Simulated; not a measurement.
ScSiAu: frozen-core PAW against all-electron methods

```
Sc Si Au
1.0
     4.21200    0.00000    0.00000
    -2.10600    3.64770    0.00000
     0.00000    0.00000    6.80300
Sc Si Au
2 2 2
Direct
  0.00000 0.00000 0.50000
  0.00000 0.00000 0.00000
  0.33333 0.66667 0.29700
  0.33333 0.66667 0.70300
  0.66667 0.33333 0.21580
  0.66667 0.33333 0.78420
```

Atoms are numbered in the order listed.

The cell is COD entry 1510292, as deposited and not checked against the literature; nothing was relaxed.

No spin–orbit coupling, which matters for the heavy atoms here.

Methods: DFT, PBE, PAW with the program's default frozen-core files, scalar-relativistic; DFT, PBE, all-electron PAW with datasets made for the crystal, scalar-relativistic; DFT, PBE, all-electron LAPW, scalar-relativistic.

For PAW: a Γ-centred 8×8×5 k mesh, Fermi–Dirac smearing of 0.05 eV, cutoff 420 eV, no spin polarisation. The crystal-made all-electron datasets (AE datasets) take a cutoff of 260 eV at this cell. LAPW targets a basis error of 1 meV/atom. The runs share mesh, smearing and spin set-up. Plane-wave (PAW) pressures include the program's estimate of the Pulay term.

Stress and pressure are positive in compression.

Spin–orbit coupling is left out, which moves gradients at and beside heavy atoms by some per cent and at worst by a factor of two.

In a metal, gradients converge slowly with the k mesh: the values move by tens of per cent from one mesh to another, at times in sign, so only the comparison on one mesh counts.

Levels count from the Fermi level.

```json
{"quantity": "pressure (GPa)", "PAW": "3.65", "AE datasets": "3.64", "LAPW": "3.64"}
{"quantity": "stress xx (GPa)", "PAW": "4.12", "AE datasets": "4.12", "LAPW": "4.11"}
{"quantity": "stress zz (GPa)", "PAW": "2.71", "AE datasets": "2.69", "LAPW": "2.69"}
{"quantity": "force on Si3, z (eV/Å)", "PAW": "-0.072", "AE datasets": "-0.073", "LAPW": "-0.073"}
{"quantity": "force on Au5, z (eV/Å)", "PAW": "0.041", "AE datasets": "0.042", "LAPW": "0.042"}
{"quantity": "highest filled level at Γ (eV)", "PAW": "-0.793", "AE datasets": "-0.794", "LAPW": "-0.793"}
{"quantity": "lowest empty level at Γ (eV)", "PAW": "0.518", "AE datasets": "0.518", "LAPW": "0.518"}
{"quantity": "highest filled level at A (eV)", "PAW": "-0.268", "AE datasets": "-0.269", "LAPW": "-0.269"}
{"quantity": "lowest empty level at A (eV)", "PAW": "0.717", "AE datasets": "0.717", "LAPW": "0.717"}
{"quantity": "highest filled level at L (eV)", "PAW": "-0.736", "AE datasets": "-0.737", "LAPW": "-0.737"}
{"quantity": "lowest empty level at L (eV)", "PAW": "0.274", "AE datasets": "0.274", "LAPW": "0.274"}
{"quantity": "field gradient Vzz at Sc1 (10²¹ V/m²)", "PAW": "-1.06", "AE datasets": "-1.08", "LAPW": "–"}
{"quantity": "field gradient Vzz at Sc2 (10²¹ V/m²)", "PAW": "0.68", "AE datasets": "0.68", "LAPW": "–"}
{"quantity": "field gradient Vzz at Si3 (10²¹ V/m²)", "PAW": "3.87", "AE datasets": "3.85", "LAPW": "–"}
{"quantity": "field gradient Vzz at Au5 (10²¹ V/m²)", "PAW": "?", "AE datasets": "?", "LAPW": "–"}
```

Q: What belongs in the row "field gradient Vzz at Au5 (10²¹ V/m²)", column "AE datasets"?

A: 6.56.

Q: What belongs in the row "field gradient Vzz at Au5 (10²¹ V/m²)", column "PAW"?

A: 6.12.

Run times: 3 timed runs behind this (inputs of 6 atoms) needed 40 s to 1.9 min of wall time each, on 2 threads (processor not recorded). The program was a development build.
